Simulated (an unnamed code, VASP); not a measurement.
Given: the input of a run of VASP 6.6.1 on HgSe.

INCAR

```
SYSTEM = HgSe
ALGO = Normal
EDIFF = 1E-7
ENCUT = 520
GGA = PE
ISIF = 2
ISMEAR = 0
LASPH = .TRUE.
LCHARG = .TRUE.
LELF = .TRUE.
LREAL = .FALSE.
LVHAR = .TRUE.
LWAVE = .FALSE.
NELM = 80
PREC = Accurate
SIGMA = 0.012
```

KPOINTS

```
k-points
0
G
  8 8 8
  0 0 0
```

The input POSCAR:

```
HgSe
1.0
    0.0000000000      3.0390000000      3.0390000000
    3.0390000000      0.0000000000      3.0390000000
    3.0390000000      3.0390000000      0.0000000000
Hg Se
1 1
Direct
    0.0000000000      0.0000000000      0.0000000000
    0.7500000000      0.7500000000      0.7500000000
```

Potentials or basis: VASP PAW PBE potentials, release 64 (Hg, Se).

Command:

```bash
$ cat potpaw_PBE.64/Hg/POTCAR potpaw_PBE.64/Se/POTCAR > POTCAR
$ mpirun -np 1 vasp_std > vasp.out
```

Q: Set up the same calculation for the unnamed code. Potentials there: unnamed-code PAW.

A: As run (the cutoff follows the program's own potentials):

input.yaml

```yaml
crystal:
  lattice:
    - [0.0, 3.039, 3.039]
    - [3.039, 0.0, 3.039]
    - [3.039, 3.039, 0.0]
  atoms:
    - { symbol: Hg, position: [0.0, 0.0, 0.0] }
    - { symbol: Se, position: [0.75, 0.75, 0.75] }
hamiltonian:
  xc: pbe
  pseudopotentials: { kind: paw }
kpoints:
  mp_grid: { grid: [8, 8, 8] }
scf:
  occupations: { method: gaussian, width: 0.012 }
output:
  forces: true
  stress: true
  eigenvalues: true
```

Potentials or basis: unnamed-code PAW.

Run with:

```bash
$ dft run input.yaml --threads 2 --pin off --max-ram 5632MiB --backend cpu --events-out ev --progress --plain --runs-dir out
```

Both were run:

|  | VASP | unnamed code | unnamed code less VASP |
| --- | --- | --- | --- |
| gap on the k mesh at the Fermi level (eV) | none | none | - |
| pressure (GPa) | 5.0 | 4.7 | -0.30 |

A gap of «none» marks a metal or a gap that the smearing closes. The two sets of potentials don't hold the same shells in valence.

Spin-orbit coupling is left out, which matters for the levels of Hg.

How long it took:

- unnamed code: 2.9 s of wall time on 2 threads of an Intel Xeon at 2.5 GHz (Skylake/Cascade Lake), started by `dft run input.yaml --threads 2 --pin off --max-ram 5632MiB --backend cpu --events-out ev --progress --plain --runs-dir out`.

Each time is that of a single run on a shared host, so it is rough. A time includes anything else that the run computed. The unnamed code was a development build.
